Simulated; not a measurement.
Crystal: BeNi.

```
Ni Be
1.0
     2.58700    0.00000    0.00000
     0.00000    2.58700    0.00000
     0.00000    0.00000    2.58700
Ni Be
1 1
Cartesian
  1.2935 1.2935 1.2935
  0.0000 0.0000 0.0000
```

The cell comes from a database or a generator and needn't be the stable form of this composition.

```yaml
Program: an electronic-structure code
Task: relaxation of cell and atoms
Functional: LDA
Potentials_or_basis: all-electron LAPW, scalar-relativistic
Basis_error_allowed: 0.001 eV/atom
k_mesh: 7 × 7 × 7
Occupations: fermi-dirac, width 0.05 eV
Spin: collinear spin, ferromagnetic start
Starting_moments: "[1.0, 0.0] μB"
```

At the start: volume 8.66 Å³/atom.

Question: Where does the relaxation end?

Answer: Over 5 steps the energy falls by 7.7 meV/atom and the volume is 8.34 Å³/atom (-3.7 %); space group Pm-3m (No. 221, to 0.05 Å); moment 0.00 μB per cell.

Step by step:
```tsv
step	energy change (eV)	largest force (eV/Å)	volume (Å³)
1	0.0000	0.0000	17.31
2	-0.0111	0.0000	17.01
3	-0.0155	0.0000	16.65
4	-0.0155	0.0000	16.67
5	-0.0155	0.0000	16.67
```

Final structure:
```
Ni Be
1.0
     2.55457    0.00000    0.00000
     0.00000    2.55457    0.00000
     0.00000    0.00000    2.55457
Ni Be
1 1
Direct
  0.50000 0.50000 0.50000
  0.00000 0.00000 0.00000
```

Caveat: the k mesh is thin for a metal, which can move the energy by tens of meV per atom; the starting moments weren't kept.

The LDA cell relaxation behind this (2 atoms in its input) took 12 s of wall time on 2 threads of Arm Neoverse V2, with a peak memory of 0.33 GiB. Launch command: `dft run input.yaml --threads 2 --pin off --max-ram 6144MiB --backend cpu --events-out ev --progress --plain --runs-dir out`. The host was shared, and the program was a development build.
